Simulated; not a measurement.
Runs of the program on Fe. The structure is hexagonal, space group P6_3/mmc (No. 194). The conventional cell has a = 2.434 Å, b = 2.434 Å, c = 3.842 Å, α = 90.00°, β = 90.00°, γ = 120.00°. Around Fe (site symmetry -6m2) lie 12 Fe at 2.38 to 2.43 Å. This isn't the form of Fe at room conditions, which is bcc.

| task | level | cell | k mesh | cutoff (eV) | points for each segment of the path | mesh quality | gap on the mesh (eV) | moment (μB) | V0 of scaled cells (Å³/atom) | relaxed volume (Å³/atom) | B0 (GPa) |
| --- | --- | --- | --- | --- | --- | --- | --- | --- | --- | --- | --- |
| band structure | r2SCAN | as given | 12 × 12 × 7 | 500 | 14 | not flagged | none | 5.16 | - | - | - |
| band structure | HSEsol | as given | 6 × 6 × 4 | 420 | 4 | coarse | none | 5.36 | - | - | - |
| equation of state | PBEsol | as given | 12 × 12 × 7 | 420 | - | not flagged | - | - | 9.81 | - | 324 |
| single point | PBEsol0 | as given | 6 × 6 × 4 | 420 | - | coarse | none | 0.31 | - | - | - |
| relaxation of cell and atoms | PBEsol0 | relaxed | 6 × 6 × 4 | 420 | - | coarse | none | 0.31 | - | (b) | - |
| relaxation of cell and atoms | HSEsol | relaxed | 6 × 6 × 4 | 420 | - | coarse | none | 5.53 | - | 12.02 | - |
| relaxation of cell and atoms | HSE03 | relaxed | 6 × 6 × 4 | 420 | - | coarse | none | 6.15 | - | (a) | - |
| equation of state | HSE06 | as given | 8 × 8 × 4 | 420 | - | coarse | - | - | 9.58 | - | 352 |

Alike in all rows: potentials or basis built-in PAW; spin collinear, ferromagnetic start; smearing fermi-dirac 0.05 eV.

Problem. Estimate the missing entries.

Solution. (a) 13.10; (b) 9.37.

Caveats: some runs use coarse meshes; the PAW data sets come from PBE, with cores solved anew for the run's functional, which leaves a small shift of forces and pressure; the magnetic or orbital state may not be the lowest (some runs); the plane-wave basis is chosen anew once the cell has moved, so the energies of steps on either side of that aren't comparable (some runs); the cell was scaled at fixed shape and fractional positions, which overstates the stiffness of a crystal with free parameters, most of all of layers and chains (some runs); the volume moved by over 15 % (some runs); the pressure on the cell as given is tens of GPa (some runs).

A k mesh can miss the band edges.

A gap of «none» marks a metal or a gap under the smearing width.

Not every run made on this cell is shown here.

Timing: 8 timed runs behind this (inputs of 2 atoms) took 31 s to 20 min of wall time each (median 6.7 min), on 1 to 2 threads of various AMD EPYC and Intel Xeon processors. For example: r2SCAN band structure, 31 s on 2 threads; PBEsol0 single point, 98 s on 2 threads; HSE06 equation of state, 6.1 min on 2 threads; PBEsol0 cell relaxation, 7.2 min on 2 threads; HSEsol cell relaxation, 13 min on 2 threads; HSE03 cell relaxation, 20 min on 2 threads. Launch command of the longest: `dft run input.yaml --threads 2 --pin off --max-ram 5632MiB --backend cpu --events-out ev --progress --plain --runs-dir out`. Each time covers all that its run computed. The hosts were shared with other jobs. The program was a development build.
